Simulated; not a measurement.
Level of theory: DFT PBE, scalar-relativistic, plane waves, PAW. Settings: cutoff 420 eV, Γ-centred meshes spaced at most about 0.3 Å⁻¹, and about 0.25 Å⁻¹ or finer for metals (2π included), Gaussian smearing. No spin polarisation.

Each guess is relaxed in cell and atoms at zero pressure, on a coarse mesh first where it starts far from rest and then on a converged one. The steps can't lower the symmetry of the start, but it can rise. Energies are static (0 K, no zero-point motion).

Two unrelaxed guesses for Be₃P₂:

A.

```cif
data_structure
_symmetry_space_group_name_H-M 'P6/mmm'
_symmetry_Int_Tables_number 191
_cell_length_a 5.4119
_cell_length_b 5.4119
_cell_length_c 2.8239
_cell_angle_alpha 90.000
_cell_angle_beta 90.000
_cell_angle_gamma 120.000
_cell_volume 71.63
loop_
_atom_site_label
_atom_site_type_symbol
_atom_site_symmetry_multiplicity
_atom_site_Wyckoff_symbol
_atom_site_fract_x
_atom_site_fract_y
_atom_site_fract_z
_atom_site_occupancy
Be1 Be 3 f 0.50000 0.50000 0.00000 1
P1 P 2 d 0.33333 0.66667 0.50000 1
```

B.

```cif
data_structure
_symmetry_space_group_name_H-M 'Cmcm'
_symmetry_Int_Tables_number 63
_cell_length_a 2.8738
_cell_length_b 9.6236
_cell_length_c 7.5717
_cell_angle_alpha 90.000
_cell_angle_beta 90.000
_cell_angle_gamma 90.000
_cell_volume 209.41
loop_
_atom_site_label
_atom_site_type_symbol
_atom_site_symmetry_multiplicity
_atom_site_Wyckoff_symbol
_atom_site_fract_x
_atom_site_fract_y
_atom_site_fract_z
_atom_site_occupancy
Be1 Be 8 f 0.00000 0.36680 0.41994 1
Be2 Be 4 c 0.00000 0.10734 0.25000 1
P1 P 4 a 0.00000 0.00000 0.00000 1
P2 P 4 c 0.50000 0.25398 0.25000 1
```

Question: Do they relax into the same structure? If not, which is lower?

Answer: No. B ends lower, by 0.33 eV/atom. A: P6/mmm at 14.3 Å³/atom → P6/mmm at 15.9 Å³/atom; B: Cmcm at 10.5 Å³/atom → Cmcm at 17.0 Å³/atom. Counting P atoms around Be (those within 1.25 times the shortest such distance or 1.15 times the sum of covalent radii; a plus sign parts nearer from farther groups; a slash parts the counts of unlike sites), the end of A has Be 4 and the end of B has Be 3/2+2. End of A. Conventional cell: a = 5.336 Å, c = 3.231 Å. Around Be lie 4 P at 2.23 Å and 4 Be at 2.67 Å; around P lie 6 Be at 2.23 Å. End of B. Conventional cell: a = 3.555 Å, b = 12.231 Å, c = 7.826 Å. Around Be on a site of symmetry m lie 3 P at 2.07–2.14 Å and 3 Be at 2.33–2.37 Å; Be on a site of symmetry m2m is surrounded by 2 P at 2.15 Å, 4 Be at 2.33 Å and 2 P at 2.36 Å; around P on a site of symmetry 2/m lie 4 Be at 2.14 Å and 2 Be at 2.36 Å; 1 more site not described.

Ends held by symmetry can be saddle points. Neither end is the lowest form computed: that has space group Ia-3 (No. 206), is reached from a Materials Project cell and lies 247 meV/atom below the better end. Weakly bound directions are ill-defined at this level, which has no dispersion term (Cmcm), and this can change margins and order among such cells. Some candidate types were left out of the draw beforehand, so a known form may be missing.
